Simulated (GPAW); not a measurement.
# Fe3Ge (Fm-3m) in GPAW: notebook, part 2 of 2

GPAW 26.7.0.

## 3. Relaxation of cell and atoms, PBEsol+D3(BJ)+ATM, collinear spin, ferromagnetic start

Input file run.py:

```python
from ase import Atoms
from ase.calculators.mixing import SumCalculator
from ase.filters import FrechetCellFilter
from ase.io import write
from ase.optimize import BFGS
from dftd3.ase import DFTD3
from gpaw import GPAW, PW, setup_paths

setup_paths.insert(0, '.')

atoms = Atoms(['Ge', 'Fe', 'Fe', 'Fe'],
              cell=[[0.0, 2.8755854299, 2.8755854299],
                    [2.8755854299, 0.0, 2.8755854299],
                    [2.8755854299, 2.8755854299, 0.0]],
              scaled_positions=[[0.0, 0.0, 0.0],
                                [0.75, 0.75, 0.75],
                                [0.25, 0.25, 0.25],
                                [0.5, 0.5, 0.5]],
              pbc=True)
atoms.set_initial_magnetic_moments([0.0, 3.0, 3.0, 3.0])

calc = GPAW(mode=PW(600),
            xc='PBEsol',
            kpts={'size': (7, 7, 7), 'gamma': True},
            occupations={'name': 'fermi-dirac', 'width': 0.05},
            nbands=30,
            convergence={'density': 1e-05, 'forces': 0.0001},
            maxiter=150,
            txt='gpaw.txt')
atoms.calc = SumCalculator([calc, DFTD3(damping='d3bj', params_tweaks=dict(method='pbesol', atm=True))])
opt = BFGS(FrechetCellFilter(atoms), trajectory='relax.traj', logfile='-')
done = opt.run(fmax=0.02, steps=60)
calc.write('gs.gpw')
write('result.traj', atoms)
print('Converged:', done)
print('Cell:', atoms.cell.cellpar().round(4))
print('Volume:', round(atoms.get_volume(), 4))
print(atoms.get_scaled_positions().round(5))
```

Potentials or basis: PAW data sets generated in the run's folder for this functional, pw.

Command:

```bash
$ gpaw-setup -f PBEsol Fe Ge
$ OMP_NUM_THREADS=1 python run.py
```

gpaw.txt:

```text
__  _  _
 | _ |_)|_||  |
 |__||  | ||/\| - 26.7.0

Input parameters:
  mode=PW(ecut=600.0),
  convergence={'density': 1e-05, 'forces': 0.0001},
  kpts=MonkhorstPack(size=(7, 7, 7), gamma=True),
  maxiter=150,
  nbands=30,
  occupations=Occupations(name='fermi-dirac', width=0.05),
  xc=XC(name='PBEsol')

Diagonalizing LCAO Hamiltonian
Converting LCAO to pw mode

                    Fe

                Fe

           Fe

       Ge

Atoms  # Å, Bohr magnetons
|   | symbol |        x |        y |        z |    initial magnetic moments |
|---|--------|----------|----------|----------|-----------------------------|
| 0 |     Ge | 0.000000 | 0.000000 | 0.000000 | ( 0.0000,  0.0000,  0.0000) |
| 1 |     Fe | 4.313378 | 4.313378 | 4.313378 | ( 0.0000,  0.0000,  3.0000) |
| 2 |     Fe | 1.437793 | 1.437793 | 1.437793 | ( 0.0000,  0.0000,  3.0000) |
| 3 |     Fe | 2.875585 | 2.875585 | 2.875585 | ( 0.0000,  0.0000,  3.0000) |

Unit cell  # Å
| periodic |        x |        y |        z |  lengths |    angles |
|----------|----------|----------|----------|----------|-----------|
|      yes | 0.000000 | 2.875585 | 2.875585 | 4.066692 | 60.000000 |
|      yes | 2.875585 | 0.000000 | 2.875585 | 4.066692 | 60.000000 |
|      yes | 2.875585 | 2.875585 | 0.000000 | 4.066692 | 60.000000 |

Number of symmetries: 48
Symmetry operations  # r_c * U_cc + t_c -> r_c
|    | kind |            matrix            |
|----|------|------------------------------|
|  0 |  σ   |  1, 0, 0,  1, 0,-1,  1,-1, 0 |
|  1 |  C2  |  1, 0, 0,  1,-1, 0,  1, 0,-1 |
|  2 |  E   |  1, 0, 0,  0, 1, 0,  0, 0, 1 |
|  3 |  σ   |  1, 0, 0,  0, 0, 1,  0, 1, 0 |
|  4 |  C4  |  1, 0,-1,  1, 0, 0,  1,-1, 0 |
|  5 |  S6  |  1, 0,-1,  1,-1, 0,  1, 0, 0 |
|  6 |  σ   |  1, 0,-1,  0, 1,-1,  0, 0,-1 |
|  7 |  C3  |  1, 0,-1,  0, 0,-1,  0, 1,-1 |
|  8 |  S6  |  1,-1, 0,  1, 0, 0,  1, 0,-1 |
[... 249 lines left out ...]
Stress tensor  # eV/Ang^3
|         x |         y |         z |
|-----------|-----------|-----------|
|  0.056391 | -0.000000 | -0.000000 |
| -0.000000 |  0.056391 |  0.000000 |
| -0.000000 |  0.000000 |  0.056391 |

Forces  # eV/Ang
|       x |       y |        z |
|---------|---------|----------|
| 0.00000 | 0.00000 |  0.00000 |  # Ge   0
| 0.00000 | 0.00000 |  0.00000 |  # Fe   1
| 0.00000 | 0.00000 | -0.00000 |  # Fe   2
| 0.00000 | 0.00000 |  0.00000 |  # Fe   3

Interpolating wave functions to new cell
[... 9 lines left out ...]
Atoms  # Å, Bohr magnetons
|   | symbol |        x |        y |        z |    initial magnetic moments |
|---|--------|----------|----------|----------|-----------------------------|
| 0 |     Ge | 0.000000 | 0.000000 | 0.000000 | ( 0.0000,  0.0000, -0.0355) |
| 1 |     Fe | 4.298595 | 4.298595 | 4.298595 | ( 0.0000,  0.0000,  1.5933) |
| 2 |     Fe | 1.432865 | 1.432865 | 1.432865 | ( 0.0000,  0.0000,  1.5933) |
| 3 |     Fe | 2.865730 | 2.865730 | 2.865730 | ( 0.0000,  0.0000,  2.5419) |

Unit cell  # Å
| periodic |         x |         y |         z |  lengths |    angles |
|----------|-----------|-----------|-----------|----------|-----------|
|      yes | -0.000000 |  2.865730 |  2.865730 | 4.052754 | 60.000000 |
|      yes |  2.865730 | -0.000000 |  2.865730 | 4.052754 | 60.000000 |
|      yes |  2.865730 |  2.865730 | -0.000000 | 4.052754 | 60.000000 |

Number of symmetries: 48
Symmetry operations  # r_c * U_cc + t_c -> r_c
|    | kind |            matrix            |
|----|------|------------------------------|
|  0 |  σ   |  1, 0, 0,  1, 0,-1,  1,-1, 0 |
|  1 |  C2  |  1, 0, 0,  1,-1, 0,  1, 0,-1 |
|  2 |  E   |  1, 0, 0,  0, 1, 0,  0, 0, 1 |
|  3 |  σ   |  1, 0, 0,  0, 0, 1,  0, 1, 0 |
|  4 |  C4  |  1, 0,-1,  1, 0, 0,  1,-1, 0 |
|  5 |  S6  |  1, 0,-1,  1,-1, 0,  1, 0, 0 |
|  6 |  σ   |  1, 0,-1,  0, 1,-1,  0, 0,-1 |
|  7 |  C3  |  1, 0,-1,  0, 0,-1,  0, 1,-1 |
|  8 |  S6  |  1,-1, 0,  1, 0, 0,  1, 0,-1 |
[... 270 lines left out ...]
       Ge

Atoms  # Å, Bohr magnetons
|   | symbol |        x |         y |        z |    initial magnetic moments |
|---|--------|----------|-----------|----------|-----------------------------|
| 0 |     Ge | 0.000000 | -0.000000 | 0.000000 | ( 0.0000,  0.0000, -0.0338) |
| 1 |     Fe | 4.122774 |  4.122774 | 4.122774 | ( 0.0000,  0.0000,  1.4575) |
| 2 |     Fe | 1.374258 |  1.374258 | 1.374258 | ( 0.0000,  0.0000,  1.4575) |
| 3 |     Fe | 2.748516 |  2.748516 | 2.748516 | ( 0.0000,  0.0000,  2.5490) |

Unit cell  # Å
| periodic |         x |        y |        z |  lengths |    angles |
|----------|-----------|----------|----------|----------|-----------|
|      yes | -0.000000 | 2.748516 | 2.748516 | 3.886989 | 60.000000 |
|      yes |  2.748516 | 0.000000 | 2.748516 | 3.886989 | 60.000000 |
|      yes |  2.748516 | 2.748516 | 0.000000 | 3.886989 | 60.000000 |

Number of symmetries: 48
Symmetry operations  # r_c * U_cc + t_c -> r_c
|    | kind |            matrix            |
|----|------|------------------------------|
|  0 |  σ   |  1, 0, 0,  1, 0,-1,  1,-1, 0 |
|  1 |  C2  |  1, 0, 0,  1,-1, 0,  1, 0,-1 |
|  2 |  E   |  1, 0, 0,  0, 1, 0,  0, 0, 1 |
|  3 |  σ   |  1, 0, 0,  0, 0, 1,  0, 1, 0 |
|  4 |  C4  |  1, 0,-1,  1, 0, 0,  1,-1, 0 |
|  5 |  S6  |  1, 0,-1,  1,-1, 0,  1, 0, 0 |
|  6 |  σ   |  1, 0,-1,  0, 1,-1,  0, 0,-1 |
|  7 |  C3  |  1, 0,-1,  0, 0,-1,  0, 1,-1 |
|  8 |  S6  |  1,-1, 0,  1, 0, 0,  1, 0,-1 |
[... 272 lines left out ...]
Atoms  # Å, Bohr magnetons
|   | symbol |        x |        y |        z |    initial magnetic moments |
|---|--------|----------|----------|----------|-----------------------------|
| 0 |     Ge | 0.000000 | 0.000000 | 0.000000 | ( 0.0000,  0.0000, -0.0210) |
| 1 |     Fe | 4.222045 | 4.222045 | 4.222045 | ( 0.0000,  0.0000,  1.1928) |
| 2 |     Fe | 1.407348 | 1.407348 | 1.407348 | ( 0.0000,  0.0000,  1.1928) |
| 3 |     Fe | 2.814697 | 2.814697 | 2.814697 | ( 0.0000,  0.0000,  2.4239) |

Unit cell  # Å
| periodic |         x |        y |         z |  lengths |    angles |
|----------|-----------|----------|-----------|----------|-----------|
|      yes | -0.000000 | 2.814697 |  2.814697 | 3.980582 | 60.000000 |
|      yes |  2.814697 | 0.000000 |  2.814697 | 3.980582 | 60.000000 |
|      yes |  2.814697 | 2.814697 | -0.000000 | 3.980582 | 60.000000 |

Number of symmetries: 48
Symmetry operations  # r_c * U_cc + t_c -> r_c
|    | kind |            matrix            |
|----|------|------------------------------|
|  0 |  σ   |  1, 0, 0,  1, 0,-1,  1,-1, 0 |
|  1 |  C2  |  1, 0, 0,  1,-1, 0,  1, 0,-1 |
|  2 |  E   |  1, 0, 0,  0, 1, 0,  0, 0, 1 |
|  3 |  σ   |  1, 0, 0,  0, 0, 1,  0, 1, 0 |
|  4 |  C4  |  1, 0,-1,  1, 0, 0,  1,-1, 0 |
|  5 |  S6  |  1, 0,-1,  1,-1, 0,  1, 0, 0 |
|  6 |  σ   |  1, 0,-1,  0, 1,-1,  0, 0,-1 |
|  7 |  C3  |  1, 0,-1,  0, 0,-1,  0, 1,-1 |
|  8 |  S6  |  1,-1, 0,  1, 0, 0,  1, 0,-1 |
[... 246 lines left out ...]
Stress tensor  # eV/Ang^3
|         x |         y |         z |
|-----------|-----------|-----------|
| -0.018375 | -0.000000 |  0.000000 |
| -0.000000 | -0.018375 |  0.000000 |
|  0.000000 |  0.000000 | -0.018375 |

Forces  # eV/Ang
|        x |        y |        z |
|----------|----------|----------|
| -0.00000 |  0.00000 |  0.00000 |  # Ge   0
| -0.00000 |  0.00000 | -0.00000 |  # Fe   1
|  0.00000 | -0.00000 |  0.00000 |  # Fe   2
|  0.00000 |  0.00000 |  0.00000 |  # Fe   3

Interpolating wave functions to new cell
[... 9 lines left out ...]
Atoms  # Å, Bohr magnetons
|   | symbol |        x |        y |        z |    initial magnetic moments |
|---|--------|----------|----------|----------|-----------------------------|
| 0 |     Ge | 0.000000 | 0.000000 | 0.000000 | ( 0.0000,  0.0000, -0.0287) |
| 1 |     Fe | 4.214165 | 4.214165 | 4.214165 | ( 0.0000,  0.0000,  1.3246) |
| 2 |     Fe | 1.404722 | 1.404722 | 1.404722 | ( 0.0000,  0.0000,  1.3246) |
| 3 |     Fe | 2.809443 | 2.809443 | 2.809443 | ( 0.0000,  0.0000,  2.5072) |

Unit cell  # Å
| periodic |         x |        y |         z |  lengths |    angles |
|----------|-----------|----------|-----------|----------|-----------|
|      yes | -0.000000 | 2.809443 |  2.809443 | 3.973153 | 60.000000 |
|      yes |  2.809443 | 0.000000 |  2.809443 | 3.973153 | 60.000000 |
|      yes |  2.809443 | 2.809443 | -0.000000 | 3.973153 | 60.000000 |

Number of symmetries: 48
Symmetry operations  # r_c * U_cc + t_c -> r_c
|    | kind |            matrix            |
|----|------|------------------------------|
|  0 |  σ   |  1, 0, 0,  1, 0,-1,  1,-1, 0 |
|  1 |  C2  |  1, 0, 0,  1,-1, 0,  1, 0,-1 |
|  2 |  E   |  1, 0, 0,  0, 1, 0,  0, 0, 1 |
|  3 |  σ   |  1, 0, 0,  0, 0, 1,  0, 1, 0 |
|  4 |  C4  |  1, 0,-1,  1, 0, 0,  1,-1, 0 |
|  5 |  S6  |  1, 0,-1,  1,-1, 0,  1, 0, 0 |
|  6 |  σ   |  1, 0,-1,  0, 1,-1,  0, 0,-1 |
|  7 |  C3  |  1, 0,-1,  0, 0,-1,  0, 1,-1 |
|  8 |  S6  |  1,-1, 0,  1, 0, 0,  1, 0,-1 |
[... 251 lines left out ...]
Forces  # eV/Ang
|        x |        y |       z |
|----------|----------|---------|
|  0.00000 |  0.00000 | 0.00000 |  # Ge   0
|  0.00000 |  0.00000 | 0.00000 |  # Fe   1
| -0.00000 | -0.00000 | 0.00000 |  # Fe   2
| -0.00000 |  0.00000 | 0.00000 |  # Fe   3

# Writing to gs.gpw (mode='')
```

Results:

* Free energy: -35.9918 eV
* Relaxed volume: 11.09 Å³/atom
* Relaxed cell: a = 3.973 Å, b = 3.973 Å, c = 3.973 Å, α = 60.00°, β = 60.00°, γ = 60.00°
* Space group after relaxing (to 0.05 Å): Fm-3m (No. 225)
* Energy gained by relaxing: 38.9 meV/atom
* Ionic steps: 5
* Pressure after relaxing: -0.1 GPa
* Band gap on the k mesh: none (metal or under the smearing width)
* Net moment: 5.07 μB per cell
* Site moments: Ge -0.03; Fe +1.32, +2.50 μB
* Dispersion energy per atom: -0.346 eV

The path:
```
step  energy change (eV)  largest force (eV/Å)  pressure (GPa)  volume (Å³)
   1              0.0000                0.0000          -12.95        47.56
   2             -0.0410                0.0000          -12.09        47.07
   3              0.0022                0.0000           18.15        41.53
   4             -0.1547                0.0000           -1.44        44.60
   5             -0.1556                0.0000           -0.11        44.35
```

Final structure:
```
Ge Fe
1.0
     0.00000    2.80944    2.80944
     2.80944    0.00000    2.80944
     2.80944    2.80944    0.00000
Ge Fe
1 3
Direct
  0.00000 0.00000 0.00000
  0.75000 0.75000 0.75000
  0.25000 0.25000 0.25000
  0.50000 0.50000 0.50000
```

Caveat: each step starts from the last one's moments, so a moment once lost doesn't come back; the real-space grid changes only in steps as the cell moves; pairwise dispersion overbinds metals, which lowers pressure and volume.

## 4. Relaxation of cell and atoms, PBEsol+D4, collinear spin, ferromagnetic start

run.py, as its differences from that of step 3:

```diff
@@ -5,3 +5,3 @@
 from ase.optimize import BFGS
-from dftd3.ase import DFTD3
+from dftd4.ase import DFTD4
 from gpaw import GPAW, PW, setup_paths
@@ -29,3 +29,3 @@
             txt='gpaw.txt')
-atoms.calc = SumCalculator([calc, DFTD3(damping='d3bj', params_tweaks=dict(method='pbesol', atm=True))])
+atoms.calc = SumCalculator([calc, DFTD4(method='pbesol')])
 opt = BFGS(FrechetCellFilter(atoms), trajectory='relax.traj', logfile='-')
```

Potentials or basis: PAW data sets generated in the run's folder for this functional, pw.

Command:

```bash
$ gpaw-setup -f PBEsol Fe Ge
$ OMP_NUM_THREADS=1 python run.py
```

gpaw.txt:

```text
__  _  _
 | _ |_)|_||  |
 |__||  | ||/\| - 26.7.0

Input parameters:
  mode=PW(ecut=600.0),
  convergence={'density': 1e-05, 'forces': 0.0001},
  kpts=MonkhorstPack(size=(7, 7, 7), gamma=True),
  maxiter=150,
  nbands=30,
  occupations=Occupations(name='fermi-dirac', width=0.05),
  xc=XC(name='PBEsol')

Diagonalizing LCAO Hamiltonian
Converting LCAO to pw mode

                    Fe

                Fe

           Fe

       Ge

Atoms  # Å, Bohr magnetons
|   | symbol |        x |        y |        z |    initial magnetic moments |
|---|--------|----------|----------|----------|-----------------------------|
| 0 |     Ge | 0.000000 | 0.000000 | 0.000000 | ( 0.0000,  0.0000,  0.0000) |
| 1 |     Fe | 4.313378 | 4.313378 | 4.313378 | ( 0.0000,  0.0000,  3.0000) |
| 2 |     Fe | 1.437793 | 1.437793 | 1.437793 | ( 0.0000,  0.0000,  3.0000) |
| 3 |     Fe | 2.875585 | 2.875585 | 2.875585 | ( 0.0000,  0.0000,  3.0000) |

Unit cell  # Å
| periodic |        x |        y |        z |  lengths |    angles |
|----------|----------|----------|----------|----------|-----------|
|      yes | 0.000000 | 2.875585 | 2.875585 | 4.066692 | 60.000000 |
|      yes | 2.875585 | 0.000000 | 2.875585 | 4.066692 | 60.000000 |
|      yes | 2.875585 | 2.875585 | 0.000000 | 4.066692 | 60.000000 |

Number of symmetries: 48
Symmetry operations  # r_c * U_cc + t_c -> r_c
[... 279 lines left out ...]

                Fe

           Fe

       Ge

Atoms  # Å, Bohr magnetons
|   | symbol |        x |         y |         z |    initial magnetic moments |
|---|--------|----------|-----------|-----------|-----------------------------|
| 0 |     Ge | 0.000000 | -0.000000 | -0.000000 | ( 0.0000,  0.0000, -0.0355) |
| 1 |     Fe | 4.299834 |  4.299834 |  4.299834 | ( 0.0000,  0.0000,  1.5933) |
| 2 |     Fe | 1.433278 |  1.433278 |  1.433278 | ( 0.0000,  0.0000,  1.5933) |
| 3 |     Fe | 2.866556 |  2.866556 |  2.866556 | ( 0.0000,  0.0000,  2.5419) |

Unit cell  # Å
| periodic |        x |        y |        z |  lengths |    angles |
|----------|----------|----------|----------|----------|-----------|
|      yes | 0.000000 | 2.866556 | 2.866556 | 4.053922 | 60.000000 |
|      yes | 2.866556 | 0.000000 | 2.866556 | 4.053922 | 60.000000 |
|      yes | 2.866556 | 2.866556 | 0.000000 | 4.053922 | 60.000000 |
[... 942 lines left out ...]
SCF iterations
|iter     | |      energy | eigst |  dens |force |  magmom |
|---------|-|-------------|-------|-------|------|---------|
|iter:   1| |  -34.604955 | -3.23 |       |      |  +5.1031|
|iter:   2| |  -34.604256 | -5.10 | -2.25 |      |  +5.1024|
|iter:   3| |  -34.603206c| -4.26 | -2.33 |      |  +5.0973|
|iter:   4| |  -34.603013c| -5.19 | -2.56 |      |  +5.0970|
|iter:   5| |  -34.602916c| -5.88 | -2.82 |      |  +5.0950|
|iter:   6| |  -34.602912c| -5.19 | -3.06 |      |  +5.0905|
|iter:   7| |  -34.602915c| -6.43 | -3.50 |      |  +5.0883|
|iter:   8| |  -34.602915c| -7.54c| -3.92 |      |  +5.0871|
|iter:   9| |  -34.602913c| -8.01c| -4.20 |      |  +5.0858|
|iter:  10| |  -34.602913c| -8.23c| -4.67 |      |  +5.0857|
|iter:  11| |  -34.602913c| -8.25c| -4.95 |      |  +5.0857|
|iter:  12| |  -34.602913c| -8.95c| -5.55c|      |  +5.0857|
|iter:  13| |  -34.602913c|-10.00c| -5.94c|-7.20c|  +5.0857|

Converged in 13 steps
Energy contributions relative to reference atoms: (reference = -160817.208739)

Energy contributions:
  Kinetic:          50.979855
  Coulomb:         -40.920944
  Zero:              0.198664
  External:          0.000000
  Xc:              -44.850804
  Entropy:          -0.019367
  Spinorbit:         0.000000
  ----------------------------
  Free energy:     -34.612597
  Extrapolated:    -34.602913
[... 47 lines left out ...]
Forces  # eV/Ang
|        x |        y |        z |
|----------|----------|----------|
|  0.00000 |  0.00000 | -0.00000 |  # Ge   0
|  0.00000 |  0.00000 |  0.00000 |  # Fe   1
| -0.00000 | -0.00000 | -0.00000 |  # Fe   2
| -0.00000 | -0.00000 |  0.00000 |  # Fe   3

# Writing to gs.gpw (mode='')
```

Results:

```yaml
Free_energy: -35.5820 eV
Relaxed_volume: 11.14 Å³/atom
Relaxed_cell: a = 3.980 Å, b = 3.980 Å, c = 3.980 Å, α = 60.00°, β = 60.00°, γ = 60.00°
Space_group_after_relaxing_to_0.05_Å: Fm-3m (No. 225)
Energy_gained_by_relaxing: 33.4 meV/atom
Ionic_steps: 5
Pressure_after_relaxing: -0.1 GPa
Band_gap_on_the_k_mesh: none (metal or under the smearing width)
Net_moment: 5.09 μB per cell
Site_moments: Ge -0.03; Fe +1.32, +2.51 μB
Dispersion_energy_per_atom: -0.242 eV
```

Step by step:
```csv
step,energy change (eV),largest force (eV/Å),pressure (GPa),volume (Å³)
1,0.0000,0.0000,-11.87,47.56
2,-0.0347,0.0000,-11.11,47.11
3,0.0182,0.0000,17.66,41.77
4,-0.1327,0.0000,-1.38,44.82
5,-0.1337,0.0000,-0.10,44.57
```

Final structure:
```
Ge Fe
1.0
     0.00000    2.81414    2.81414
     2.81414    0.00000    2.81414
     2.81414    2.81414    0.00000
Ge Fe
1 3
Cartesian
  0.0000 0.0000 0.0000
  4.2212 4.2212 4.2212
  1.4071 1.4071 1.4071
  2.8141 2.8141 2.8141
```

Levels at points of the mesh, in eV from the Fermi level:
Spin up:
```csv
k point,band 13,band 14,band 15,band 16,band 17,band 18,band 19,band 20
"(0.00, 0.00, 0.00)",-0.61,-0.61,-0.30,-0.30,2.63,4.24,4.24,4.24
```
Spin down:
```
           k point  band 10  band 11  band 12  band 13  band 14  band 15
(0.00, 0.00, 0.00)     0.62     0.62     0.62     1.32     1.32     1.35
```

Caveat: each step starts from the last one's moments, so a moment once lost doesn't come back; the real-space grid changes only in steps as the cell moves; pairwise dispersion overbinds metals, which lowers pressure and volume.

## 5. Summary

| level | gap on the mesh (eV) | pressure (GPa) | moment (μB) | relaxed volume (Å³/atom) |
| --- | --- | --- | --- | --- |
| PBEsol+D3(BJ) | none | -0.1 | 5.05 | 11.03 |
| PBEsol+D3(BJ)+ATM | none | -0.1 | 5.07 | 11.09 |
| PBEsol+D4 | none | -0.1 | 5.09 | 11.14 |

Alike in all rows: task relaxation of cell and atoms; potentials or basis PAW data sets generated in the run's folder for this functional, pw; spin collinear, ferromagnetic start; cell relaxed; k mesh 7 × 7 × 7; cutoff (eV) 600; smearing fermi-dirac 0.05 eV.

Caveats: each step starts from the last one's moments, so a moment once lost doesn't come back; the real-space grid changes only in steps as the cell moves; pairwise dispersion overbinds metals, which lowers pressure and volume.

Total energies depend on the potentials used, so only differences within one code and one set of settings carry meaning.
